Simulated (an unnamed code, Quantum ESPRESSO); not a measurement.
This is a calculation of BiO for the unnamed code. Atoms were shifted at random by some hundredths of an Å from the given cell, which wasn't relaxed again for these runs. The cell comes from a database or a generator and needn't be the stable form of this composition.

input.yaml

```yaml
crystal:
  lattice:
    - [1.9998985427, 1.154641962, 3.1223286876]
    - [-1.9998985427, 1.154641962, 3.1223286876]
    - [0.0, -2.309283924, 3.1223286876]
  atoms:
    - { symbol: Bi, position: [0.012752, 0.01341, -0.003835] }
    - { symbol: O, position: [0.269908, 0.273403, 0.260406] }
kpoints:
  mp_grid: { grid: [8, 8, 8] }
scf:
  occupations: { method: fermi_dirac, width: 0.05 }
hamiltonian:
  xc: pbe
  pseudopotentials: { kind: all_electron, lapw: { basis_error: 0.001 } }
output:
  forces: true
  stress: true
  eigenvalues: true
  populations: true
```

Potentials or basis: all-electron LAPW, scalar-relativistic.

Launch:

```console
$ dft run input.yaml --threads 1 --pin off --max-ram 3072MiB --backend cpu --events-out ev --progress --plain --runs-dir out
```

Task: What does the same run look like in Quantum ESPRESSO 7.5? Potentials or basis there: SSSP 1.3 efficiency PBE, cutoff 748 eV.

Result: As run (cutoffs and basis follow the program's own potentials, and thresholds, step limits or extra output files can differ):

File pw.in:

```
&CONTROL
  calculation = 'scf'
  prefix = 'pwscf'
  outdir = './tmp'
  pseudo_dir = './pseudo'
  tprnfor = .true.
  tstress = .true.
  disk_io = 'nowf'
/
&SYSTEM
  ibrav = 0
  nat = 2
  ntyp = 2
  ecutwfc = 55
  ecutrho = 440
  nbnd = 17
  occupations = 'smearing'
  smearing = 'fd'
  degauss = 0.00367493
/
&ELECTRONS
  conv_thr = 4d-10
  electron_maxstep = 120
  mixing_beta = 0.5
/
ATOMIC_SPECIES
Bi   208.9804 Bi_pbe_v1.uspp.F.UPF
O     15.9990 O.pbe-n-kjpaw_psl.0.1.UPF
CELL_PARAMETERS angstrom
   1.9998985427    1.1546419620    3.1223286876
  -1.9998985427    1.1546419620    3.1223286876
   0.0000000000   -2.3092839240    3.1223286876
ATOMIC_POSITIONS crystal
Bi     0.0127520000    0.0134100000   -0.0038350000
O      0.2699080000    0.2734030000    0.2604060000
K_POINTS automatic
8 8 8 0 0 0
```

Potentials or basis: SSSP 1.3 efficiency PBE.

Run with:

```console
$ OMP_NUM_THREADS=1 pw.x -in pw.in > pw.out
```

Both were run:

|  | unnamed code | Quantum ESPRESSO |
| --- | --- | --- |
| Pressure | 0.4 GPa | 0.2 GPa |

Where the unnamed code's input types no cutoff or centring, it takes its own default and a Γ-centred mesh.

Pressure is positive in compression.

Wall time with 2 atoms in the input: PBE single point in the unnamed code, 5.8 min on one thread of Intel Xeon at 2.5 GHz (Skylake/Cascade Lake). The hosts were shared with other jobs. The unnamed code was a development build.
